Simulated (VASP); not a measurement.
Crystal: LuCuS2.

```
Cu Lu S
1.0
     3.84268    0.00000    0.00000
    -1.92134    3.32786    0.00000
     0.00000    0.00000    6.08596
Cu Lu S
1 1 2
Direct
  0.66667 0.33333 0.39768
  0.33333 0.66667 0.00287
  0.66667 0.33333 0.77343
  0.00000 0.00000 0.26903
```

The cell comes from a database or a generator and needn't be the stable form of this composition.

- Program: VASP 6.6.1
- Task: relaxation of cell and atoms
- Functional: PBE
- Potentials or basis: VASP PAW PBE potentials, release 64 (Cu, Lu, S)
- Cutoff: 600 eV
- k mesh: 9 × 9 × 4
- Occupations: gaussian, width 0.02 eV
- Spin: no spin polarisation
- Hubbard terms: Cu d U = 4.0 eV

At the start: pressure 1.8 GPa; volume 19.46 Å³/atom.

Problem. Where does the relaxation end?

Solution. Over 10 steps the energy falls by 2.7 meV/atom and the volume is 19.94 Å³/atom (+2.5 %); space group P3m1 (No. 156, to 0.05 Å).

Step by step:
| step | energy change (eV) | largest force (eV/Å) | pressure (GPa) | volume (Å³) |
| --- | --- | --- | --- | --- |
| 1 | 0.0000 | 0.0396 | 1.84 | 77.83 |
| 2 | -0.0072 | 0.1530 | -0.84 | 80.37 |
| 3 | -0.0095 | 0.0931 | 0.01 | 79.51 |
| 4 | -0.0102 | 0.0583 | 0.01 | 79.60 |
| 5 | -0.0105 | 0.0439 | 0.01 | 79.69 |
| 6 | -0.0107 | 0.0302 | -0.01 | 79.73 |
| 7 | -0.0108 | 0.0116 | -0.06 | 79.80 |
| 8 | -0.0109 | 0.0116 | 0.03 | 79.70 |
| 9 | -0.0109 | 0.0118 | 0.04 | 79.70 |
| 10 | -0.0109 | 0.0016 | -0.01 | 79.74 |

Final structure:
```
Cu Lu S
1.0
     3.87014    0.00000    0.00000
    -1.93507    3.35164    0.00000
     0.00000    0.00000    6.14771
Cu Lu S
1 1 2
Direct
  0.66667 0.33333 0.40028
  0.33333 0.66667 0.00197
  0.66667 0.33333 0.77428
  0.00000 0.00000 0.26646
```

Run time: the PBE+U cell relaxation behind this (4 atoms in its input) took 7.6 min (wall time) on one MPI rank of Intel Xeon 6975P-C (Granite Rapids). The command was `mpirun -np 1 vasp_std > vasp.out`. The host was shared, so the time is rough.
